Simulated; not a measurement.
A relaxation computed with an electronic-structure code, from input to last step.

```yaml
crystal:
  lattice:
    - [0.0, 3.5241782216, 3.5241782216]
    - [3.5241782216, 0.0, 3.5241782216]
    - [3.7641222708, 3.7641222708, -0.2399440491]
  atoms:
    - { symbol: "Y", position: [0.503278848, 0.503278848, 0.4901634559] }
    - { symbol: "Y", position: [0.746721152, 0.746721152, 0.7598365441] }
    - { symbol: Rh, position: [0.125, 0.125, 0.125] }
    - { symbol: Rh, position: [0.625, 0.125, 0.125] }
    - { symbol: Rh, position: [0.125, 0.125, 0.625] }
    - { symbol: Rh, position: [0.125, 0.625, 0.125] }
basis:
  ecutwfc: 500
kpoints:
  mp_grid: { grid: [8, 8, 8] }
hamiltonian:
  xc: r2scan
scf:
  occupations: { method: gaussian, width: 0.1 }
output:
  forces: true
  stress: true
  eigenvalues: true
relax:
  adjacent_minimum: "off"
  f_tol: 0.008
  max_steps: 40
  cell: { stress_tol: 0.015, fix: [a, b, gamma] }
```

```bash
dft run input.yaml --threads 1 --pin off --max-ram 2560MiB --backend cpu --events-out ev --progress --plain --runs-dir out
```

Computed with an electronic-structure code, DFT r2SCAN, scalar-relativistic, plane waves, PAW.

Of 6 frames 5 are shown, positions in Å and forces in eV/Å; the SCF threshold varies from step to step. Steps run on the plane waves of an earlier cell, with a Pulay correction in the pressure. The basis is chosen afresh for the last frame, the zero of the energies, and at times for earlier ones too; energy and pressure can step there, also at an unchanged geometry. Where two frames share a geometry here, they differ by under 2 meV/atom and 0.3 GPa.

```xyz
6
Lattice="0.0000 3.5242 3.5242 3.5242 0.0000 3.5242 3.7641 3.7641 -0.2399" Properties=species:S:1:pos:R:3:forces:R:3 pbc="T T T" step=1 free_energy_over_end_meV_per_atom=4.51 pressure_GPa=19.80
Y     3.6187    3.6187    3.4297   -0.0353   -0.0353    0.0353
Y     5.4917    5.4917    5.0808    0.0353    0.0353   -0.0353
Rh    0.9110    0.9110    0.8511    0.0000    0.0000    0.0000
Rh    0.9110    2.6731    2.6131    0.0000    0.0000    0.0000
Rh    2.7931    2.7931    0.7311    0.0000    0.0000    0.0000
Rh    2.6731    0.9110    2.6131    0.0000    0.0000    0.0000
6
Lattice="0.0000 3.5242 3.5242 3.5242 0.0000 3.5242 3.8427 3.8427 -0.3185" Properties=species:S:1:pos:R:3:forces:R:3 pbc="T T T" step=2 free_energy_over_end_meV_per_atom=1.99 pressure_GPa=14.14
Y     3.6410    3.6410    3.4073   -0.0303   -0.0303    0.0303
Y     5.5676    5.5676    5.0050    0.0303    0.0303   -0.0303
Rh    0.9209    0.9209    0.8412    0.0000    0.0000    0.0000
Rh    0.9209    2.6829    2.6033    0.0000    0.0000    0.0000
Rh    2.8422    2.8422    0.6820    0.0000    0.0000    0.0000
Rh    2.6829    0.9209    2.6033    0.0000    0.0000    0.0000
6
Lattice="0.0000 3.5242 3.5242 3.5242 0.0000 3.5242 3.8140 3.8140 -0.2898" Properties=species:S:1:pos:R:3:forces:R:3 pbc="T T T" step=3 free_energy_over_end_meV_per_atom=0.35 pressure_GPa=16.22
Y     3.6238    3.6238    3.4245    0.0729    0.0729   -0.0729
Y     5.5489    5.5489    5.0237   -0.0729   -0.0729    0.0729
Rh    0.9173    0.9173    0.8448    0.0000    0.0000    0.0000
Rh    0.9173    2.6794    2.6069    0.0000    0.0000    0.0000
Rh    2.8243    2.8243    0.6999    0.0000    0.0000    0.0000
Rh    2.6794    0.9173    2.6069    0.0000    0.0000    0.0000
6
Lattice="0.0000 3.5242 3.5242 3.5242 0.0000 3.5242 3.8111 3.8111 -0.2870" Properties=species:S:1:pos:R:3:forces:R:3 pbc="T T T" step=4 free_energy_over_end_meV_per_atom=0.09 pressure_GPa=16.30
Y     3.6302    3.6302    3.4182   -0.0067   -0.0067    0.0067
Y     5.5390    5.5390    5.0335    0.0067    0.0067   -0.0067
Rh    0.9169    0.9169    0.8452    0.0000    0.0000    0.0000
Rh    0.9169    2.6790    2.6073    0.0000    0.0000    0.0000
Rh    2.8225    2.8225    0.7017    0.0000    0.0000    0.0000
Rh    2.6790    0.9169    2.6073    0.0000    0.0000    0.0000
6
Lattice="0.0000 3.5242 3.5242 3.5242 0.0000 3.5242 3.8112 3.8112 -0.2870" Properties=species:S:1:pos:R:3:forces:R:3 pbc="T T T" step=6 free_energy_over_end_meV_per_atom=0.00 pressure_GPa=16.31
Y     3.6296    3.6296    3.4188   -0.0002   -0.0002    0.0002
Y     5.5396    5.5396    5.0329    0.0002    0.0002   -0.0002
Rh    0.9169    0.9169    0.8452    0.0000    0.0000    0.0000
Rh    0.9169    2.6790    2.6073    0.0000    0.0000    0.0000
Rh    2.8225    2.8225    0.7017    0.0000    0.0000    0.0000
Rh    2.6790    0.9169    2.6073    0.0000    0.0000    0.0000
```

The run took 4 min on 1 thread of Arm Neoverse V2 (shared host), peak memory 0.85 GiB.